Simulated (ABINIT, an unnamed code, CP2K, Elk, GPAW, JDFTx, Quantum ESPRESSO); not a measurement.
Cost and result for the band gap of PbO

**What was measured.** The band gap of PbO (Litharge) (P4/nmm) is reported as 1.9 eV (arxiv:1210.8405). The runs below try to reproduce it.

The structure is tetragonal, space group P4/nmm (No. 129). Conventional cell: a = 3.990 Å, b = 3.990 Å, c = 5.010 Å, α = 90.00°, β = 90.00°, γ = 90.00°. Pb (site symmetry 4mm) is surrounded by 4 O at 2.33 Å. O (site symmetry -4m2) is surrounded by 4 Pb at 2.33 Å.

| rung | level | program and potentials | cutoff (eV) | k mesh | task | spin | core time | chip | band gap (eV) | miss (eV) | notes |
| --- | --- | --- | --- | --- | --- | --- | --- | --- | --- | --- | --- |
| GGA | PBE | unnamed code, all-electron LAPW, scalar-relativistic | - | 4 × 4 × 4 | single point | off | 27 s | Intel Xeon | 1.15 | -0.75 | mesh may miss the edge |
| GGA | PBE | CP2K, GTH_SOC_POTENTIALS Pb GTH-PBE-q4, O GTH-PBE-q6; TZVP-MOLOPT-PBE-GTH basis | - | 7 × 7 × 6 | band structure | SOC, no magnetisation | - | Arm Neoverse N1 | 0.99 | -0.91 | atomic basis; 5 valence electrons an atom on average; SOC added after the SCF; from the band path |
| LDA | LDA | JDFTx, PseudoDojo-SR-LDA-0.4.1-standard | 1143 | 5 × 5 × 4 | band structure | off | - | Arm Neoverse V2 | 1.11 | -0.79 | coarse mesh; 10 valence electrons an atom on average; from the band path |
| GGA | PBE | GPAW, PAW data sets generated for this functional | 800 | 4 × 4 × 4 | band structure | off | - | Intel Xeon 6975P-C Granite Rapids | 1.12 | -0.78 | coarse mesh; 10 valence electrons an atom on average |
| GGA | PBEsol | Quantum ESPRESSO, PseudoDojo 0.4.1 SR PBEsol standard | 1143 | 7 × 7 × 6 | band structure | off | - | Intel Xeon Platinum 8559C Emerald Rapids | 1.08 | -0.82 | 10 valence electrons an atom on average; from the band path |
| GGA | PBEsol | ABINIT, JTH PAW PBE v2.0 | 626 | 4 × 4 × 4 | single point | off | - | Intel Xeon | 1.11 | -0.79 | potentials made for PBE; 10 valence electrons an atom on average; mesh may miss the edge |
| model potential | TB-mBJ | Elk, all-electron APW+lo | - | 7 × 7 × 6 | band structure | off | - | Arm Neoverse V2 | 1.62 | -0.28 | from the band path |

Times are single runs on shared hosts, so they are rough. Gaps are the least found on the k mesh or the band path, and a mesh can miss the band edges. The cell comes from a database and isn't always the measured one. Meshes differ between rows, which moves values too. All levels ran on this one cell, unrelaxed unless noted. Meshes are those of the run's cell of 4 atoms unless a note names another. Misses use the values as printed. Runs on faulty files, with rough fits or with known faults for this quantity aren't shown.

By rung: GGA 1.08 to 1.15; model potential 1.62; LDA on coarse meshes 1.11; GGA with SOC in atomic bases 0.99; GGA on coarse meshes 1.12 (eV). Measured: 1.9 eV (arxiv:1210.8405). Closest, coarse meshes and atomic bases left aside, is TB-mBJ (-0.28 eV), and PBE misses by -0.75 eV on plain settings. LDA and GGA gaps fall short mostly because these functionals lack the derivative discontinuity; the runs are for a static lattice, while measurements hold temperature and zero-point motion; rows without SOC leave out spin-orbit coupling, which moves the band edges where heavy atoms are present.

Changing between LDA, PBE and PBEsol barely moves the gap of litharge, whereas TB-mBJ opens it substantially. The cleanest comparison is between PBEsol at 1.08 eV and TB-mBJ at 1.62 eV, both taken from the band path. The valence edge is built from O 2p states with an antibonding Pb 6s admixture, the origin of the lone pair, while the conduction edge is mainly Pb 6p. TB-mBJ probably raises these empty cation states relative to the filled ones, a shift that density gradients alone hardly provide.

The lowest gap comes from the run with spin-orbit coupling. This fits a splitting of the Pb 6p states that lowers the conduction edge, but the different basis and potentials could also contribute. The same coupling would probably reduce the TB-mBJ gap too, so part of its closeness to experiment may be fortuitous. The close agreement among the semilocal functionals needn't survive relaxation, since they describe the weak bonding between the PbO layers differently and interlayer Pb overlap affects the gap.

Quantum ESPRESSO was version 7.5.
